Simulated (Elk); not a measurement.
InAs: equation of state with LDA

The system is InAs.

```
In As
1.0
     0.00000    3.01800    3.01800
     3.01800    0.00000    3.01800
     3.01800    3.01800    0.00000
In As
1 1
Direct
  0.00000 0.00000 0.00000
  0.75000 0.75000 0.75000
```

```
Program             : Elk 11.2.3 (patched build)
Task                : equation of state
Functional          : LDA
Potentials or basis : APW+lo converged
rgkmax              : 10
k mesh              : 8 × 8 × 8
Occupations         : fermi-dirac, width 0.05 eV
Spin                : no spin polarisation
Muffin-tin radii    : In 2.4, As 2.22 bohr
gmaxvr              : 20
lmaxapw             : 10
lmaxo               : 8
nrmtscf             : 1.5
nxlo                : 2
lorbcnd             : yes
nempty              : 8
epspot              : 1e-06
epsengy             : 1e-05
maxscl              : 120
tforce              : yes
```

The equilibrium volume is 27.37 Å³/atom, the bulk modulus is 60 GPa and the pressure derivative of the bulk modulus is 4.7 (rough: it moves with the points fitted).

Energy against volume, from the lowest point:
```csv
volume (Å³/atom),energy (meV/atom)
25.840,17.76
26.389,6.97
26.939,1.15
27.489,0.00
28.039,2.82
28.588,9.32
29.138,18.94
```

All runs of the series together: 20 min on 2 threads of Arm Neoverse V2, with other jobs on the host.

LDA usually gives volumes a few per cent too small. Zero-point motion and thermal expansion aren't in these numbers.
